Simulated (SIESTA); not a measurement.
The system is SnGeN2.

```
Sn Ge N
1.0
    -2.85161    3.90189    2.57482
     2.85161   -3.90189    2.57482
     2.85161    3.90189   -2.57482
Sn Ge N
2 2 4
Direct
  0.58059 0.94906 0.13153
  0.81753 0.44906 0.86847
  0.12030 0.00228 0.61802
  0.38426 0.50228 0.38198
  0.40362 0.40362 0.00000
  0.40362 0.90362 0.50000
  0.74922 0.64504 0.60418
  0.04086 0.14504 0.39582
```

The cell comes from a database or a generator and needn't be the stable form of this composition.

Base run:

```yaml
Program: SIESTA 5.4.2
Functional: PBE
Potentials_or_basis: PseudoDojo 0.4 standard (PBE files)
Basis: DZP (energy shift 0.003 Ry; two zetas on semicore shells)
Grid_cutoff: 800 Ry
Energy_shift: 0.003 Ry
k_mesh: 7 × 7 × 7
Occupations: fermi-dirac, width 0.05 eV
Spin: no spin polarisation
```

Its results: band gap on the k mesh 0.79 eV, indirect (least direct gap 1.65 eV); pressure 3.9 GPa; largest force 0.645 eV/Å.

Q: The run is repeated on the same cell with these changes: functional from PBE to PBEsol; potentials or basis from PseudoDojo 0.4 standard (PBE files) to PseudoDojo 0.4 standard (PBEsol files). What comes out?

A: Band gap on the k mesh 0.74 eV, indirect (least direct gap 1.62 eV); pressure -0.9 GPa; largest force 0.467 eV/Å.

Caveats: spin-orbit coupling is left out, which moves the levels of the heavy elements; the basis of atomic orbitals isn't converged, which shifts pressures, moduli and gaps; an odd mesh through Γ misses points on the zone boundary, where band edges often lie (some runs).

Wall-clock times with 8 atoms in the input: PBE single point, 5.1 min on one thread of Arm Neoverse V1; PBEsol band structure, 6.6 min on one thread of Intel Xeon Platinum 8375C (Ice Lake). Launch command: `siesta < SnGeN2.fdf > SnGeN2.out 2>&1`. This isn't a like-for-like benchmark. The hosts were shared, so the times are rough.
